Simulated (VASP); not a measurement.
Set up this calculation in VASP 6.6.1, as the native input.

```
Task                   : relaxation of cell and atoms
Functional             : PBE
Potentials or basis    : VASP PAW PBE potentials, release 64 (Se_GW, Li_sv_GW)
Cutoff                 : 680 eV
k mesh                 : 8 × 8 × 8
Occupations            : fermi-dirac, width 0.05 eV
Spin                   : no spin polarisation
Further INCAR settings : ALGO = Normal; EDIFF = 1e-06; IBRION = 2; EDIFFG = -0.005; NSW = 60; ISIF = 3
```

The structure of Li2Se lies in POSCAR:

```
Li2Se
1.0
    0.0000000000      3.0025000000      3.0025000000
    3.0025000000      0.0000000000      3.0025000000
    3.0025000000      3.0025000000      0.0000000000
Se Li
1 2
Direct
    0.0000000000      0.0000000000      0.0000000000
    0.7500000000      0.7500000000      0.7500000000
    0.2500000000      0.2500000000      0.2500000000
```

One way to write it, as run:

INCAR

```
SYSTEM = Li2Se
PREC     = Accurate       ! precision mode
ENCUT    = 680            ! plane-wave cutoff, eV
EDIFF    = 1E-6           ! SCF threshold, eV
ISMEAR   = -1             ! smearing method
SIGMA    = 0.05           ! smearing width, eV
LREAL    = .False.        ! projectors in reciprocal space
LASPH    = .True.         ! aspherical terms in the spheres
NELM     = 100            ! most SCF steps
ALGO     = Normal         ! electronic algorithm
ISIF     = 3              ! what is computed and relaxed
LWAVE    = .False.        ! write WAVECAR
LCHARG   = .False.        ! write CHGCAR
GGA      = PE             ! functional
IBRION   = 2              ! ionic algorithm
NSW      = 60             ! ionic steps
EDIFFG   = -0.005         ! ionic threshold
```

KPOINTS

```
regular mesh
0
Gamma
  8 8 8
  0 0 0
```

Potentials or basis: VASP PAW PBE potentials, release 64 (Se_GW, Li_sv_GW).

The run is started by

```console
$ cat potpaw_PBE.64/Se_GW/POTCAR potpaw_PBE.64/Li_sv_GW/POTCAR > POTCAR
$ mpirun -np 1 vasp_std > vasp.out
```

Results of the run:

* Pressure after relaxing: 0.0 GPa
* Band gap on the k mesh: 2.97 eV, indirect (least direct gap 3.37 eV)

Caveat: the relaxation stopped at its first step, so nothing moved.

It took 34 s on 1 thread of Intel(R) Xeon(R) Platinum 8175M CPU @ 2.50GHz (Skylake/Cascade Lake), with other jobs on the host, peak memory 0.21 GiB.
